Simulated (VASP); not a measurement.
# BaZrO3 (Pm-3m) in VASP: a series of runs

Runs on BaZrO3. Level: PBEsol. Tasks: relaxation of cell and atoms.

Program: VASP 6.6.1. These are calculated values, not measurements. Logs are shortened: lines on timing, memory, paths and dates and some standing lists are left out, and cuts for length are marked.

**1. The crystal as given**

Symmetry: Pm-3m, No. 221, cubic system. Conventional cell: a = 4.191 Å, b = 4.191 Å, c = 4.191 Å, α = 90.00°, β = 90.00°, γ = 90.00°. Around Ba (site symmetry m-3m) lie 12 O at 2.96 Å. Zr (site symmetry m-3m) has 6 O at 2.10 Å as nearest neighbours. O (site symmetry 4/mmm) is surrounded by 2 Zr at 2.10 Å.

**2. Relaxation of cell and atoms, PBEsol**

Contents of INCAR:

```
SYSTEM = BaZrO3
PREC = Accurate
ENCUT = 600
EDIFF = 1E-6
ISMEAR = 0
SIGMA = 0.03
LREAL = .FALSE.
LASPH = .TRUE.
NELM = 80
ALGO = Normal
ISIF = 3
LWAVE = .FALSE.
LCHARG = .FALSE.
GGA = PS
IBRION = 2
NSW = 90
EDIFFG = -0.01
KPAR = 2
```

Contents of KPOINTS:

```
Automatic mesh
0
G
  6 6 6
  0 0 0
```

Contents of POSCAR:

```
BaZrO3
1.0
    4.1913400000      0.0000000000      0.0000000000
    0.0000000000      4.1913400000      0.0000000000
    0.0000000000      0.0000000000      4.1913400000
Ba Zr O
1 1 3
Direct
    0.0000000000      0.0000000000      0.0000000000
    0.5000000000      0.5000000000      0.5000000000
    0.0000000000      0.5000000000      0.5000000000
    0.5000000000      0.0000000000      0.5000000000
    0.5000000000      0.5000000000      0.0000000000
```

Potentials or basis: VASP PAW PBE potentials, release 64 (Ba_sv, Zr_sv, O).

Run with:

```sh
> cat potpaw_PBE.64/Ba_sv/POTCAR potpaw_PBE.64/Zr_sv/POTCAR potpaw_PBE.64/O/POTCAR > POTCAR
> mpirun -np 2 vasp_std > vasp.out
```

OUTCAR:

```text
SYSTEM = BaZrO3
   PREC = Accurate
   ENCUT = 600
   EDIFF = 1E-6
   ISMEAR = 0
   LREAL = .FALSE.
   LASPH = .TRUE.
   NELM = 80
   ISIF = 3
   GGA = PS
   IBRION = 2
   NSW = 90
   EDIFFG = -0.01

 ion  position               nearest neighbor table
   1  0.000  0.000  0.000-   3 2.96   4 2.96   5 2.96   3 2.96   4 2.96   3 2.96   5 2.96   3 2.96
                             4 2.96   5 2.96   4 2.96   5 2.96   2 3.63   2 3.63   2 3.63   2 3.63
   2  0.500  0.500  0.500-   3 2.10   4 2.10   5 2.10   5 2.10   4 2.10   3 2.10   1 3.63   1 3.63
                             1 3.63   1 3.63   1 3.63   1 3.63   1 3.63   1 3.63
   3  0.000  0.500  0.500-   2 2.10   2 2.10   1 2.96   1 2.96   1 2.96   1 2.96
   4  0.500  0.000  0.500-   2 2.10   2 2.10   1 2.96   1 2.96   1 2.96   1 2.96
   5  0.500  0.500  0.000-   2 2.10   2 2.10   1 2.96   1 2.96   1 2.96   1 2.96

  LATTYP: Found a simple cubic cell.
 ALAT       =     4.1913400000

  Lattice vectors:

 A1 = (   4.1913400000,   0.0000000000,   0.0000000000)
 A2 = (   0.0000000000,   4.1913400000,   0.0000000000)
 A3 = (   0.0000000000,   0.0000000000,   4.1913400000)

Analysis of symmetry for initial positions (statically):
=====================================================================
 Subroutine PRICEL returns:
 Original cell was already a primitive cell.

 Routine SETGRP: Setting up the symmetry group for a
 simple cubic supercell.

 Subroutine GETGRP returns: Found 48 space group operations
 (whereof 48 operations were pure point group operations)
 out of a pool of 48 trial point group operations.

The static configuration has the point symmetry O_h .

Analysis of symmetry for dynamics (positions and initial velocities):
=====================================================================
 Subroutine PRICEL returns:
 Original cell was already a primitive cell.

 Routine SETGRP: Setting up the symmetry group for a
 simple cubic supercell.

 Subroutine GETGRP returns: Found 48 space group operations
 (whereof 48 operations were pure point group operations)
 out of a pool of 48 trial point group operations.

The dynamic configuration has the point symmetry O_h .

 Subroutine INISYM returns: Found 48 space group operations
 (whereof 48 operations are pure point group operations),
 and found     1 'primitive' translations

----------------------------------------------------------------------------------------

                                     Primitive cell

  volume of cell :      73.6307

  direct lattice vectors                    reciprocal lattice vectors
[... 83 lines left out ...]
   LNONCOLLINEAR =      F non collinear calculations
   LSORBIT =      F    spin-orbit coupling
   LASPH  =      T    aspherical Exc in radial PAW
   ENCUT  =  600.0 eV  44.10 Ry    6.64 a.u.   8.37  8.37  8.37*2*pi/ulx,y,z
   NELM   =     80;   NELMIN=  2; NELMDL= -5     # of ELM steps
   EDIFF  = 0.1E-05   stopping-criterion for ELM
   LREAL  =      F    real-space projection
   EDIFFG = -.1E-01   stopping-criterion for IOM
   NSW    =     90    number of steps for IOM
   IBRION =      2    ionic relax: 0-MD 1-quasi-New 2-CG
   NFREE  =      1    steps in history (QN), initial steepest desc. (CG)
   ISIF   =      3    stress and relaxation
   ISYM   =      2    0-nonsym 1-usesym 2-fastsym
   POTIM  = 0.5000    time-step for ionic-motion
   TEBEG  =    0.0;   TEEND  =   0.0 temperature during run
   PSTRESS=    0.0 pullay stress
   NELECT =      40.0000    total number of electrons
   NUPDOWN=      -1.0000    fix difference up-down
   EMIN   =  10.00;   EMAX   =-10.00  energy-range for DOS
   EFERMI =   0.00;   METHOD = LEGACY
   ISMEAR =     0;   SIGMA  =   0.03  broadening in eV -4-tet -1-fermi 0-gaus
   EFERMI_NEDOS =   21; number of points for ismear=-14 and -15
   IALGO  =     38    algorithm
   IMIX   =      4    mixing-type and parameters
     AMIX     =   0.40;   BMIX     =  1.00
     AMIX_MAG =   1.60;   BMIX_MAG =  1.00
  volume/ion in A,a.u.               =      14.73        99.38
  Fermi-wavevector in a.u.,A,eV,Ry     =   1.335802  2.524299 24.277770  1.784366
  Thomas-Fermi vector in A             =   2.464478
   LORBIT       =      0    0 simple, 1 ext, 2 COOP (PROOUT), +10 PAW based schemes
   GGA     = PS    functional components
   LHFCALC =     F    Hartree Fock is set to
   AEXX    =    0.0000 exact exchange contribution
   IVDW    =     0    specifies the selected vdW correction
   LEPSILON=     F    determine dielectric tensor
   LRPA    =     F    only Hartree local field effects (RPA)
 conjugate gradient relaxation of ions
 non-spin polarized calculation
 Gauss-broadening in eV      SIGMA  =   0.03
  energy-cutoff  :      600.00
  volume of cell :       73.63
 maximum number of plane-waves:      2517
 NGX is ok and might be reduce to    36
   NGX = 17   NGY = 17   NGZ = 17

--------------------------------------- Ionic step        1  -------------------------------------------

 number of electron      40.0000010 magnetization

 Free energy of the ion-electron system (eV)
  ---------------------------------------------------
  ext. energy  EPLUGINS =         0.00000000
  ---------------------------------------------------
  free energy    TOTEN  =       -43.62947994 eV

  energy without entropy =      -43.62947994  energy(sigma->0) =      -43.62947994

------------------------ aborting loop because EDIFF is reached ----------------------------------------

  FORCE on cell =-STRESS in cart. coord.  units (eV):
  Direction    XX          YY          ZZ          XY          YZ          ZX
  --------------------------------------------------------------------------------------
  -------------------------------------------------------------------------------------
  Total       -0.1060226     -0.1060226     -0.1060226      0.0000000     -0.0000000      0.0000000
  in kB       -2.3070141     -2.3070141     -2.3070141      0.0000000     -0.0000000      0.0000000
  external PRESSURE =      -2.3070141 kB  Pullay stress =       0.0000000 kB
[... 65 lines left out ...]
--------------------------------------- Ionic step        3  -------------------------------------------

 number of electron      40.0000009 magnetization

 Free energy of the ion-electron system (eV)
  ---------------------------------------------------
  ext. energy  EPLUGINS =         0.00000000
  ---------------------------------------------------
  free energy    TOTEN  =       -43.62955371 eV

  energy without entropy =      -43.62955371  energy(sigma->0) =      -43.62955371

 E-fermi :   3.8931     XC(G=0): -11.0286

 val. band max:        3.6430939664   @ k =   0.5000   0.5000   0.5000
 cond. band min:       6.7535834168   @ k =   0.0000   0.0000   0.0000
 fundamental gap:      3.1104894504
 Fermi energy:         3.8930560108

 k-point     1 :       0.0000    0.0000    0.0000
  band No.  band energies     occupation
      1     -43.2235      2.00000
      2     -21.5921      2.00000
      3     -21.4357      2.00000
      4     -21.4357      2.00000
      5     -21.4357      2.00000
      6     -12.6485      2.00000
[... 561 lines left out ...]
  FREE ENERGIE OF THE ION-ELECTRON SYSTEM (eV)
  ---------------------------------------------------
  free  energy   TOTEN  =       -43.6295537061 eV

  energy  without entropy=      -43.6295537061  energy(sigma->0) =      -43.62955371

 reached required accuracy - stopping structural energy minimisation
```

It took 60 s on 2 MPI ranks of Intel Xeon Platinum 8259CL at 2.50GHz (Skylake/Cascade Lake), shared host; peak memory 0.24 GiB.

Results:

```
Free energy                            : -43.6296 eV
Relaxed volume                         : 14.71 Å³/atom
Relaxed cell                           : a = 4.189 Å, b = 4.189 Å, c = 4.189 Å, α = 90.00°, β = 90.00°, γ = 90.00°
Space group after relaxing (to 0.05 Å) : Pm-3m (No. 221)
Energy gained by relaxing              : 0.0 meV/atom
Ionic steps                            : 3
Pressure after relaxing                : 0.0 GPa
Band gap on the k mesh                 : 3.11 eV, indirect (least direct gap 3.33 eV)
```

Final structure:
```
Ba Zr O
1.0
     4.18937    0.00000    0.00000
     0.00000    4.18937    0.00000
     0.00000    0.00000    4.18937
Ba Zr O
1 1 3
Cartesian
  0.0000 0.0000 0.0000
  2.0947 2.0947 2.0947
  0.0000 2.0947 2.0947
  2.0947 0.0000 2.0947
  2.0947 2.0947 0.0000
```

Caveat: the PAW data sets were made with another functional, which shifts forces and pressure a little; spin-orbit coupling is left out, which moves the levels of the heavy elements.

**3. Relaxation of cell and atoms, PBEsol**

INCAR, as its differences from that of step 2:

```diff
@@ -3,3 +3,3 @@
 ENCUT = 600
-EDIFF = 1E-6
+EDIFF = 1E-7
 ISMEAR = 0
@@ -16,3 +16,3 @@
 NSW = 90
-EDIFFG = -0.01
+EDIFFG = -0.005
 KPAR = 2
```

KPOINTS is that of step 2.

Contents of POSCAR:

```
BaZrO3                                  
1.0
    4.1893664085      0.0000000000      0.0000000000
    0.0000000000      4.1893664085      0.0000000000
   -0.0000000000     -0.0000000000      4.1893664085
  Ba              Zr              O             
     1     1     3
Direct
     0.0000000000000000    0.0000000000000000    0.0000000000000000
     0.5000000000000000    0.5000000000000000    0.5000000000000000
     0.0000000000000000    0.5000000000000000    0.5000000000000000
     0.5000000000000000    0.0000000000000000    0.5000000000000000
     0.5000000000000000    0.5000000000000000    0.0000000000000000
```

Potentials or basis: VASP PAW PBE potentials, release 64 (Ba_sv, Zr_sv, O).

Run with:

```sh
> cat potpaw_PBE.64/Ba_sv/POTCAR potpaw_PBE.64/Zr_sv/POTCAR potpaw_PBE.64/O/POTCAR > POTCAR
> mpirun -np 2 vasp_std > vasp.out
```

Run time: 24 s. Hardware: 2 MPI ranks of Intel Xeon Platinum 8259CL at 2.50GHz (Skylake/Cascade Lake), shared host; peak memory 0.23 GiB.

The run converged. Its results:

| Property | Result |
| --- | --- |
| Free energy | -43.6293 eV |
| Pressure after relaxing | 0.0 GPa |
| Band gap on the k mesh | 3.11 eV, indirect (least direct gap 3.33 eV) |

Final structure:
```cif
data_structure
_symmetry_space_group_name_H-M 'P 1'
_symmetry_Int_Tables_number 1
_cell_length_a 4.1894
_cell_length_b 4.1894
_cell_length_c 4.1894
_cell_angle_alpha 90.000
_cell_angle_beta 90.000
_cell_angle_gamma 90.000
_cell_volume 73.53
loop_
_atom_site_label
_atom_site_type_symbol
_atom_site_fract_x
_atom_site_fract_y
_atom_site_fract_z
_atom_site_occupancy
Ba1 Ba 0.00000 0.00000 0.00000 1
Zr1 Zr 0.50000 0.50000 0.50000 1
O1 O 0.00000 0.50000 0.50000 1
O2 O 0.50000 0.00000 0.50000 1
O3 O 0.50000 0.50000 0.00000 1
```

Levels at points of the mesh, in eV from the valence-band top:
```
           k point  band 16  band 17  band 18  band 19  band 20  band 21  band 22  band 23  band 24
(0.00, 0.00, 0.00)    -1.00    -1.00    -0.22    -0.22    -0.22     3.11     3.11     3.11     4.55
(0.50, 0.00, 0.00)    -1.76    -1.76    -1.72    -0.45    -0.45     3.57     5.70     5.70     6.37
(0.50, 0.50, 0.00)    -2.45    -0.94    -0.94    -0.79    -0.08     5.66     5.66     6.43     6.46
(0.50, 0.50, 0.50)    -2.56    -2.56     0.00     0.00     0.00     5.91     5.91     5.91     7.01
```

Caveat: the relaxation stopped at its first step, so nothing moved; the PAW data sets were made with another functional, which shifts forces and pressure a little; spin-orbit coupling is left out, which moves the levels of the heavy elements.
